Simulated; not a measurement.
This is a relaxation of cell and atoms with the program on MgO2 (Pa-3) from a database of computed structures; the level of theory is PBEsol. The starting cell comes from a relaxation with PBE.

```yaml
crystal:
  lattice:
    - [4.8949358351, 0.0, 0.0]
    - [0.0, 4.8949358351, 0.0]
    - [0.0, 0.0, 4.8949358351]
  atoms:
    - { symbol: Mg, position: [0.0, 0.5, 0.5] }
    - { symbol: Mg, position: [0.5, 0.5, 0.0] }
    - { symbol: Mg, position: [0.5, 0.0, 0.5] }
    - { symbol: Mg, position: [0.0, 0.0, 0.0] }
    - { symbol: O, position: [0.4114909349, 0.0885090651, 0.9114909349] }
    - { symbol: O, position: [0.0885090651, 0.9114909349, 0.4114909349] }
    - { symbol: O, position: [0.9114909349, 0.4114909349, 0.0885090651] }
    - { symbol: O, position: [0.5885090651, 0.5885090651, 0.5885090651] }
    - { symbol: O, position: [0.4114909349, 0.4114909349, 0.4114909349] }
    - { symbol: O, position: [0.0885090651, 0.5885090651, 0.9114909349] }
    - { symbol: O, position: [0.9114909349, 0.0885090651, 0.5885090651] }
    - { symbol: O, position: [0.5885090651, 0.9114909349, 0.0885090651] }
kpoints:
  mp_grid: { grid: [6, 6, 6] }
hamiltonian:
  xc: pbesol
scf:
  occupations: { method: fermi_dirac, width: 0.02 }
relax:
  f_tol: 0.005
  cell: {}
```

The trajectory has 8 recorded frames, each with fractional positions and then forces in eV/Å along x, y and z. Some frames, the last among them, repeat a geometry solved again on a basis re-selected at its cell; pressure is positive in compression.

Step 1: energy 0.0 meV/atom from step 1, largest force component 0.164 eV/Å, pressure -4.68 GPa; a = 4.895 Å, b = 4.895 Å, c = 4.895 Å, α = 90.00°, β = 90.00°, γ = 90.00°
```
Mg 0.0000 0.5000 0.5000     0.000   0.000   0.000
Mg 0.5000 0.5000 0.0000     0.000   0.000   0.000
Mg 0.5000 0.0000 0.5000     0.000   0.000   0.000
Mg 0.0000 0.0000 0.0000     0.000   0.000   0.000
O  0.4115 0.0885 0.9115     0.164  -0.164   0.164
O  0.0885 0.9115 0.4115    -0.164   0.164   0.164
O  0.9115 0.4115 0.0885     0.164   0.164  -0.164
O  0.5885 0.5885 0.5885    -0.164  -0.164  -0.164
O  0.4115 0.4115 0.4115     0.164   0.164   0.164
O  0.0885 0.5885 0.9115    -0.164  -0.164   0.164
O  0.9115 0.0885 0.5885     0.164  -0.164  -0.164
O  0.5885 0.9115 0.0885    -0.164   0.164  -0.164
```

Step 2: energy -4.3 meV/atom from step 1, largest force component 0.089 eV/Å, pressure -2.44 GPa; a = 4.870 Å, b = 4.870 Å, c = 4.870 Å, α = 90.00°, β = 90.00°, γ = 90.00°
```
Mg 0.0000 0.5000 0.5000     0.000   0.000   0.000
Mg 0.5000 0.5000 0.0000     0.000   0.000   0.000
Mg 0.5000 0.0000 0.5000     0.000   0.000   0.000
Mg 0.0000 0.0000 0.0000     0.000   0.000   0.000
O  0.4116 0.0884 0.9116     0.089  -0.089   0.089
O  0.0884 0.9116 0.4116    -0.089   0.089   0.089
O  0.9116 0.4116 0.0884     0.089   0.089  -0.089
O  0.5884 0.5884 0.5884    -0.089  -0.089  -0.089
O  0.4116 0.4116 0.4116     0.089   0.089   0.089
O  0.0884 0.5884 0.9116    -0.089  -0.089   0.089
O  0.9116 0.0884 0.5884     0.089  -0.089  -0.089
O  0.5884 0.9116 0.0884    -0.089   0.089  -0.089
```

Step 3: energy -6.4 meV/atom from step 1, largest force component 0.003 eV/Å, pressure +0.10 GPa; a = 4.843 Å, b = 4.843 Å, c = 4.843 Å, α = 90.00°, β = 90.00°, γ = 90.00°
```
Mg 0.0000 0.5000 0.5000     0.000   0.000   0.000
Mg 0.5000 0.5000 0.0000     0.000   0.000   0.000
Mg 0.5000 0.0000 0.5000     0.000   0.000   0.000
Mg 0.0000 0.0000 0.0000     0.000   0.000   0.000
O  0.4117 0.0883 0.9117    -0.003   0.003  -0.003
O  0.0883 0.9117 0.4117     0.003  -0.003  -0.003
O  0.9117 0.4117 0.0883    -0.003  -0.003   0.003
O  0.5883 0.5883 0.5883     0.003   0.003   0.003
O  0.4117 0.4117 0.4117    -0.003  -0.003  -0.003
O  0.0883 0.5883 0.9117     0.003   0.003  -0.003
O  0.9117 0.0883 0.5883    -0.003   0.003   0.003
O  0.5883 0.9117 0.0883     0.003  -0.003   0.003
```

Step 4: energy -6.4 meV/atom from step 1, largest force component 0.000 eV/Å, pressure 0.00 GPa; a = 4.844 Å, b = 4.844 Å, c = 4.844 Å, α = 90.00°, β = 90.00°, γ = 90.00°
```
Mg 0.0000 0.5000 0.5000     0.000   0.000   0.000
Mg 0.5000 0.5000 0.0000     0.000   0.000   0.000
Mg 0.5000 0.0000 0.5000     0.000   0.000   0.000
Mg 0.0000 0.0000 0.0000     0.000   0.000   0.000
O  0.4117 0.0883 0.9117     0.000   0.000   0.000
O  0.0883 0.9117 0.4117     0.000   0.000   0.000
O  0.9117 0.4117 0.0883     0.000   0.000   0.000
O  0.5883 0.5883 0.5883     0.000   0.000   0.000
O  0.4117 0.4117 0.4117     0.000   0.000   0.000
O  0.0883 0.5883 0.9117     0.000   0.000   0.000
O  0.9117 0.0883 0.5883     0.000   0.000   0.000
O  0.5883 0.9117 0.0883     0.000   0.000   0.000
```

Step 5: energy -5.0 meV/atom from step 1, largest force component 0.000 eV/Å, pressure -0.28 GPa; a = 4.844 Å, b = 4.844 Å, c = 4.844 Å, α = 90.00°, β = 90.00°, γ = 90.00°
```
Mg 0.0000 0.5000 0.5000     0.000   0.000   0.000
Mg 0.5000 0.5000 0.0000     0.000   0.000   0.000
Mg 0.5000 0.0000 0.5000     0.000   0.000   0.000
Mg 0.0000 0.0000 0.0000     0.000   0.000   0.000
O  0.4117 0.0883 0.9117     0.000   0.000   0.000
O  0.0883 0.9117 0.4117     0.000   0.000   0.000
O  0.9117 0.4117 0.0883     0.000   0.000   0.000
O  0.5883 0.5883 0.5883     0.000   0.000   0.000
O  0.4117 0.4117 0.4117     0.000   0.000   0.000
O  0.0883 0.5883 0.9117     0.000   0.000   0.000
O  0.9117 0.0883 0.5883     0.000   0.000   0.000
O  0.5883 0.9117 0.0883     0.000   0.000   0.000
```

Step 6: energy -5.1 meV/atom from step 1, largest force component 0.019 eV/Å, pressure -0.01 GPa; a = 4.840 Å, b = 4.840 Å, c = 4.840 Å, α = 90.00°, β = 90.00°, γ = 90.00°
```
Mg 0.0000 0.5000 0.5000     0.000   0.000   0.000
Mg 0.5000 0.5000 0.0000     0.000   0.000   0.000
Mg 0.5000 0.0000 0.5000     0.000   0.000   0.000
Mg 0.0000 0.0000 0.0000     0.000   0.000   0.000
O  0.4115 0.0885 0.9115     0.019  -0.019   0.019
O  0.0885 0.9115 0.4115    -0.019   0.019   0.019
O  0.9115 0.4115 0.0885     0.019   0.019  -0.019
O  0.5885 0.5885 0.5885    -0.019  -0.019  -0.019
O  0.4115 0.4115 0.4115     0.019   0.019   0.019
O  0.0885 0.5885 0.9115    -0.019  -0.019   0.019
O  0.9115 0.0885 0.5885     0.019  -0.019  -0.019
O  0.5885 0.9115 0.0885    -0.019   0.019  -0.019
```

Step 7: energy -5.1 meV/atom from step 1, largest force component 0.000 eV/Å, pressure 0.00 GPa; a = 4.841 Å, b = 4.841 Å, c = 4.841 Å, α = 90.00°, β = 90.00°, γ = 90.00°
```
Mg 0.0000 0.5000 0.5000     0.000   0.000   0.000
Mg 0.5000 0.5000 0.0000     0.000   0.000   0.000
Mg 0.5000 0.0000 0.5000     0.000   0.000   0.000
Mg 0.0000 0.0000 0.0000     0.000   0.000   0.000
O  0.4116 0.0884 0.9116     0.000   0.000   0.000
O  0.0884 0.9116 0.4116     0.000   0.000   0.000
O  0.9116 0.4116 0.0884     0.000   0.000   0.000
O  0.5884 0.5884 0.5884     0.000   0.000   0.000
O  0.4116 0.4116 0.4116     0.000   0.000   0.000
O  0.0884 0.5884 0.9116     0.000   0.000   0.000
O  0.9116 0.0884 0.5884     0.000   0.000   0.000
O  0.5884 0.9116 0.0884     0.000   0.000   0.000
```

Step 8: energy -5.0 meV/atom from step 1, largest force component 0.000 eV/Å, pressure -0.01 GPa; a = 4.841 Å, b = 4.841 Å, c = 4.841 Å, α = 90.00°, β = 90.00°, γ = 90.00°
```
Mg 0.0000 0.5000 0.5000     0.000   0.000   0.000
Mg 0.5000 0.5000 0.0000     0.000   0.000   0.000
Mg 0.5000 0.0000 0.5000     0.000   0.000   0.000
Mg 0.0000 0.0000 0.0000     0.000   0.000   0.000
O  0.4116 0.0884 0.9116     0.000   0.000   0.000
O  0.0884 0.9116 0.4116     0.000   0.000   0.000
O  0.9116 0.4116 0.0884     0.000   0.000   0.000
O  0.5884 0.5884 0.5884     0.000   0.000   0.000
O  0.4116 0.4116 0.4116     0.000   0.000   0.000
O  0.0884 0.5884 0.9116     0.000   0.000   0.000
O  0.9116 0.0884 0.5884     0.000   0.000   0.000
O  0.5884 0.9116 0.0884     0.000   0.000   0.000
```

The walk took 6 steps, besides SCFs solved again on a fresh basis, and changed the volume by -3.3 %. The last SCF, on a fresh basis, lies 5.0 meV an atom below the first. At the end: the symmetry is Pa-3 (No. 205, cubic); a = 4.841 Å in the conventional setting, 9.45 Å³ an atom. Mg is surrounded by 6 O at 2.08 Å; O is surrounded by 1 O at 1.48 Å and 3 Mg at 2.08 Å.

Wall time 4.4 s on 1 × NVIDIA H100 80GB HBM3 with 2 threads of AMD EPYC 7R13 Processor (Zen 3) (shared host), load about 1.7 per core; peak host memory 1.3 GiB.

The values are computed, spin-unpolarised, and not measurements.
